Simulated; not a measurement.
**CdTe with oxygen replacing Te: Gradients around a point defect**

Defect: oxygen replacing Te, neutral cell, 54 atoms; a supercell of CdTe (zinc blende type, F-43m) built from a structure deposited in the COD (the entry's cell lengths or inner coordinates differ somewhat from later room-temperature determinations), with all atoms left at the host's positions.

Space group F-43m (No. 216); a = 19.2300 Å.

| site | Wyckoff | site symmetry | x | y | z |
| --- | --- | --- | --- | --- | --- |
| Cd1 | 16e | .3m | 0.4167 | 0.0833 | 0.4167 |
| Cd3 | 24g | 2.mm | 0.7500 | 0.0833 | 0.7500 |
| Cd5 | 48h | ..m | 0.7500 | 0.9167 | 0.5833 |
| Cd14 | 4d | -43m | 0.7500 | 0.7500 | 0.7500 |
| Cd18 | 16e | .3m | 0.0833 | 0.5833 | 0.9167 |
| O | 4a | -43m | 0.5000 | 0.0000 | 0.5000 |
| Te29 | 48h | ..m | 0.6667 | 0.0000 | 0.6667 |
| Te32 | 16e | .3m | 0.8333 | 0.8333 | 0.6667 |
| Te36 | 16e | .3m | 0.1667 | 0.6667 | 0.8333 |
| Te42 | 24f | 2.mm | 0.0000 | 0.6667 | 0.0000 |

One atom of each set is listed; the run and its k-mesh use a cell of 54 atoms with edges of 13.60, 13.60, 13.60 Å.

The numbers come from a DFT calculation (PBE, plane waves and PAW, scalar-relativistic, 420 eV cutoff, Γ-centred 2×2×2 k-points, Fermi–Dirac smearing 0.01 eV).

C_Q = eQV_zz/h, which is 24.18 MHz for Q = 1 b and V_zz = 10²¹ V/m²; η = (V_xx − V_yy)/V_zz.

Moments used: Q(17O) = -25.58 mb. A dash for C_Q marks nuclei without such a moment.

(1) List the sites by distance from the defect with their parameters.

Answers

(1) The run is not spin-polarised.

```csv
site,atoms alike,distance (Å),V_zz (10²¹ V/m²),η,C_Q (MHz)
O,1,0.00,0.00,–,0
Cd1,4,2.78,7.83,0.00,–
Te29,12,4.53,2.19,0.06,–
Cd5,12,5.31,0.054,0.73,–
Te42,6,6.41,0.080,0.01,–
Cd3,6,6.99,-0.13,0.01,–
Te36,4,7.85,-0.069,0.00,–
Te32,4,7.85,0.008,0.00,–
Cd18,4,8.33,0.032,0.00,–
Cd14,1,8.33,0.00,–,–
```

In the pure host every site is cubic and has no gradient, so all of these come from the defect and its images; values under about 0.05 can also be numerical noise.

The impurity has 4 Cd at 2.78 Å.

The defect repeats with the cell of 54 atoms, so it feels its images. Cd3, Te36, Te32, Cd18 and Cd14 lie about as near to a second image as to the first, so V_zz and η there (zeros too) aren't those beside a lone defect. Without spin–orbit coupling the gradients at and beside Te can be off by some per cent, at some sites by more. With a gap of 0.7 eV on this mesh, small gradients can still move by 0.1 × 10²¹ V/m² or more as the k-mesh gets denser. The neighbours have not yet relaxed around the defect (largest force 1.5 eV/Å), and relaxing can change the values around it severalfold.

Time and hardware: a run of the calculation behind this (54 atoms in its input) needed 89 s of wall time on 4 threads of Intel Xeon Platinum 8375C (Ice Lake), with a peak memory of 6 GiB. Launch command: `dft run input.yaml --threads 4 --pin off --max-ram 10240MiB --backend cpu --events-out ev --progress --plain --runs-dir out`. The machine was shared, and the program was a development build.
